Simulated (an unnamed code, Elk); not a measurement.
# Do two all-electron codes agree on Sn?

```xyz
1
Lattice="-1.5908 1.5908 2.9156 1.5908 -1.5908 2.9156 1.5908 1.5908 -2.9156" Properties=species:S:1:pos:R:3 pbc="T T T"
Sn    0.0000    0.0000    0.0000
```

The cell is COD entry 1540069, as deposited and not checked against the literature; nothing was relaxed.

No spin–orbit coupling, which matters for the heavy atoms here.

Methods: DFT, PBE, all-electron LAPW, scalar-relativistic (unnamed code); DFT, PBE, all-electron APW+lo, Dirac cores, scalar-relativistic bands (Elk 11.2.3 with local patches).

For LAPW: a Γ-centred 18×18×18 k mesh, Fermi–Dirac smearing of 0.03 eV, basis error target 1 meV/atom, no spin polarisation. Elk uses a Γ-centred 14×14×14 k mesh, Fermi–Dirac smearing of 0.0544 eV, R·Kmax = 8 on the mean sphere radius, lmax = 10.

Levels are in eV from the Fermi level of each run, named by the unnamed code's filling and matched by band index.

```json
{"quantity": "third level below zero at X (0.000, 0.000, 0.500)", "unnamed code": "-21.311", "Elk": "-21.316", "difference": "-0.005"}
{"quantity": "highest filled level at X (0.000, 0.000, 0.500)", "unnamed code": "-2.551", "Elk": "-2.570", "difference": "-0.019"}
{"quantity": "lowest empty level at X (0.000, 0.000, 0.500)", "unnamed code": "0.365", "Elk": "0.344", "difference": "-0.021"}
{"quantity": "third level below zero at P (0.250, 0.250, 0.250)", "unnamed code": "-3.613", "Elk": "-3.634", "difference": "-0.021"}
{"quantity": "highest filled level at P (0.250, 0.250, 0.250)", "unnamed code": "-1.455", "Elk": "-1.474", "difference": "-0.019"}
{"quantity": "lowest empty level at P (0.250, 0.250, 0.250)", "unnamed code": "1.082", "Elk": "1.065", "difference": "-0.017"}
{"quantity": "third level below zero at S0 (-0.324, 0.324, 0.324)", "unnamed code": "-6.014", "Elk": "-6.034", "difference": "-0.020"}
{"quantity": "highest filled level at S0 (-0.324, 0.324, 0.324)", "unnamed code": "-2.239", "Elk": "-2.258", "difference": "-0.019"}
{"quantity": "lowest empty level at S0 (-0.324, 0.324, 0.324)", "unnamed code": "6.144", "Elk": "6.136", "difference": "-0.008"}
```

Question: How closely do the listed levels (all under 8 eV) agree, and where least?

Answer: On average within 17 meV; the largest difference is 21 meV, for the third level below zero at P (0.250, 0.250, 0.250). Mesh, smearing or basis can differ between the runs, so the differences give a measure of numerical error and don't rank the programs.

Wall times: unnamed code, 33 s on one thread (processor not recorded). Time covers all that its run computed. The unnamed code was a development build.
